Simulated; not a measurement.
TiOs: a vibration from a frozen displacement

These are results of an electronic-structure code, DFT PBEsol, scalar-relativistic, plane waves, PAW, not measurements. Settings: plane waves to 420 eV, k-mesh 16×16×16 (Γ-centred), Gaussian smearing 0.15 eV. Spin–orbit coupling is left out, which matters for the heavy elements here. No spin polarisation. Energies are free energies at this smearing, counted from the undisturbed cell; pressure is positive in compression.

The starting cell (as given, not relaxed at this level; it stands at -4.6 GPa, and it needn't be the usual structure):

```
Ti Os
1.0
     3.08000    0.00000    0.00000
     0.00000    3.08000    0.00000
     0.00000    0.00000    3.08000
Ti Os
1 1
Direct
  0.50000 0.50000 0.50000
  0.00000 0.00000 0.00000
```

Every Ti atom is moved by x along the Cartesian unit vector (-0.577, -0.577, -0.577); the cell and all other atoms stay fixed. The cell's volume is 29.22 Å³; the moved atoms weigh 47.867 u together and the others 190.230 u. Some rows repeat others by symmetry and weren't run.

```csv
x (Å),ΔE (meV/cell),total force on the moved atoms along the move (eV/Å),pressure (GPa)
-0.1000,35.50,0.7165,-3.7000
-0.0875,27.12,0.6242,-3.9035
-0.0750,19.89,0.5330,-4.0797
-0.0625,13.79,0.4427,-4.2287
-0.0500,8.81,0.3532,-4.3505
-0.0375,4.95,0.2643,-4.4451
-0.0250,2.20,0.1760,-4.5126
-0.0125,0.55,0.0880,-4.5531
0.0000,0.00,0.0000,-4.5666
0.0125,0.55,-0.0880,-4.5531
0.0250,2.20,-0.1760,-4.5126
0.0375,4.95,-0.2643,-4.4451
0.0500,8.81,-0.3532,-4.3505
0.0625,13.79,-0.4427,-4.2287
0.0750,19.89,-0.5330,-4.0797
0.0875,27.12,-0.6242,-3.9035
0.1000,35.50,-0.7165,-3.7000
```

Q: What frequency belongs to this motion?

A: The force constant is k = −dF/dx = 7.039 eV/Å², from the parabola through x = -0.0125, 0 and 0.0125. In every cell the moved atoms swing against the rest, so the mass is μ = m₁m₂/(m₁ + m₂) = 38.244 u, and ν̃ = 521.5 cm⁻¹ × √(|k|/μ) = 224 cm⁻¹, at this cell's pressure of -4.6 GPa. To first order in x, and within 1 %, the force on every atom lies along the move and, within each of the two groups, in proportion to the atom's mass, so this is itself a mode at the zone centre of this cell.

Q: How far does the harmonic law reach?

A: At x = -0.100 Å, kx²/2 = 35.20 meV against the computed 35.50 meV (+0.9 %): the well is still close to harmonic there.

Q: The pressure changes with x². What does that say about the frequency under compression?

A: With E = k(V)x²/2, k ∝ V^(−2γ) and x scaling with the cell as V^(1/3), P − P0 = −∂E/∂V = (2γ − 2/3) ΔE/V. At x = 0.0250 Å, V(P − P0) = 29.22 × 0.05399 / 160.2 eV = 9.85 meV and ΔE = 2.20 meV, so γ = 1/3 + V(P − P0)/(2ΔE) = 2.57. This is the Grüneisen parameter of the motion under uniform scaling of the cell: shrinking the cell evenly by 1 % in volume raises the frequency by about 2.57 %.

In a metal these slopes depend on the k mesh and the smearing.

Cost: 9 of the runs behind this (PBEsol single point; inputs of 2 atoms) took 6.1 to 20 s of wall time each (median 15 s), on one thread of Arm Neoverse V1 or Arm Neoverse V2. Launch command: `dft run input.yaml --threads 1 --pin off --max-ram 2560MiB --backend cpu --events-out ev --progress --plain --runs-dir out`. The hosts were shared, so the times are rough. The program was a development build.
